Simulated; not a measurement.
FePt₃: how the smearing width on a coarse mesh moves the results

These are results of DFT PBE, scalar-relativistic, plane waves, PAW, not measurements.

```xyz
4
Lattice="3.8640 0.0000 0.0000 0.0000 3.8640 0.0000 0.0000 0.0000 3.8640" Properties=species:S:1:pos:R:3 pbc="T T T"
Fe    0.0000    0.0000    0.0000
Pt    0.0000    1.9320    1.9320
Pt    1.9320    0.0000    1.9320
Pt    1.9320    1.9320    0.0000
```

```
plane-wave cutoff                               : 420 eV
Γ-centred k-mesh                                : 6×6×6
list of starting moments (μB, in atom order)    : 3.6 0.42 0.42 0.42
check for lower electronic states after the SCF : on
```

The atoms are held and the smearing width on a coarse mesh is swept. Energies are extrapolated to zero smearing and count from the reference run, 12×12×12 Γ-centred mesh, Gaussian smearing 0.1 eV. The cell isn't necessarily relaxed at this level. Spin–orbit coupling is left out. Pressure is positive in compression.

| rule, width (eV) | ΔE (meV/atom) | ΔF, free energy (meV/atom) | P (GPa) | cell moment (μB) |
| --- | --- | --- | --- | --- |
| Gaussian 0.01 | 5.60 | 8.03 | 9.75 | 4.56 |
| Gaussian 0.05 | 5.62 | 7.47 | 9.75 | 4.58 |
| Gaussian 0.1 | 5.62 | 5.63 | 9.67 | 4.56 |
| Gaussian 0.2 | 6.34 | -2.42 | 9.45 | 4.43 |
| Gaussian 0.4 | 4.79 | -35.7 | 9.23 | 4.13 |

Moments started parallel; other magnetic orders weren't tried and can lie lower.

Cost: 5 runs of about 0.27 core-minutes in all, on AMD EPYC 9R45 (Zen 5) (shared hosts).